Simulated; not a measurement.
Set up this calculation, as the native input.

```
Task                : relaxation of cell and atoms
Functional          : PBEsol
Potentials or basis : built-in PAW
Cutoff              : 420 eV (not typed: the program's choice for these potentials)
k mesh              : 5 × 5 × 3
Occupations         : fermi-dirac, width 0.05 eV
Spin                : no spin polarisation
```

The system is Ta2O5.

```
CELL_PARAMETERS angstrom
3.84141 0.00000 0.00000
0.00000 3.86272 0.00000
-1.81894 0.00000 6.52896
ATOMIC_POSITIONS crystal
Ta 0.35047 0.00000 0.20869
Ta 0.64953 0.00000 0.79131
O 0.50000 0.00000 0.50000
O 0.81024 0.00000 0.12938
O 0.18976 0.00000 0.87062
O 0.33788 0.50000 0.20167
O 0.66212 0.50000 0.79833
```

The cell comes from a database or a generator and needn't be the stable form of this composition.

These files were run (other wordings do the same):

input.yaml

```yaml
crystal:
  lattice:
    - [3.8414080139, 0.0, 0.0]
    - [0.0, 3.86271575, 0.0]
    - [-1.8189421445, 0.0, 6.5289594201]
  atoms:
    - { symbol: Ta, position: [0.35046927, 0.0, 0.20868547] }
    - { symbol: Ta, position: [0.64953073, 0.0, 0.79131453] }
    - { symbol: O, position: [0.5, 0.0, 0.5] }
    - { symbol: O, position: [0.81023943, 0.0, 0.12937875] }
    - { symbol: O, position: [0.18976057, 0.0, 0.87062125] }
    - { symbol: O, position: [0.3378757, 0.5, 0.20167071] }
    - { symbol: O, position: [0.6621243, 0.5, 0.79832929] }
hamiltonian:
  xc: pbesol
  pseudopotentials: { kind: paw }
kpoints:
  mp_grid: { grid: [5, 5, 3] }
scf:
  occupations: { method: fermi_dirac, width: 0.05 }
output:
  forces: true
  stress: true
  eigenvalues: true
relax:
  f_tol: 0.01
  max_steps: 40
  cell: { stress_tol: 0.05 }
```

Potentials or basis: built-in PAW.

Command:

```sh
$ dft run input.yaml --threads 4 --pin off --max-ram 11264MiB --backend cpu --events-out ev --progress --plain --runs-dir out
```

Results of the run:

```
Relaxed volume                         : 13.77 Å³/atom
Relaxed cell                           : a = 3.839 Å, b = 3.859 Å, c = 6.771 Å, α = 90.00°, β = 106.11°, γ = 90.00°
Space group after relaxing (to 0.05 Å) : P2/m (No. 10)
Energy gained by relaxing              : 0.5 meV/atom
Ionic steps                            : 8
Pressure after relaxing                : 0.0 GPa
Band gap on the k mesh                 : 2.28 eV, indirect (least direct gap 2.79 eV)
```

Caveat: odd divisions of the mesh miss points on the zone boundary, where band edges often lie, so the gap on the mesh can be too wide; the plane-wave basis is chosen anew once the cell has moved, so the energies of steps on either side of that aren't comparable; the pressure holds a Pulay correction of +0.7 GPa for the finite cutoff; spin-orbit coupling is left out, which moves the levels of the heavy elements; the PAW data sets come from PBE, with cores solved anew for the run's functional, which leaves a small shift of forces and pressure.

Run time: 13 s on 4 threads of Arm Neoverse V1, on a shared host, peak memory 0.44 GiB.
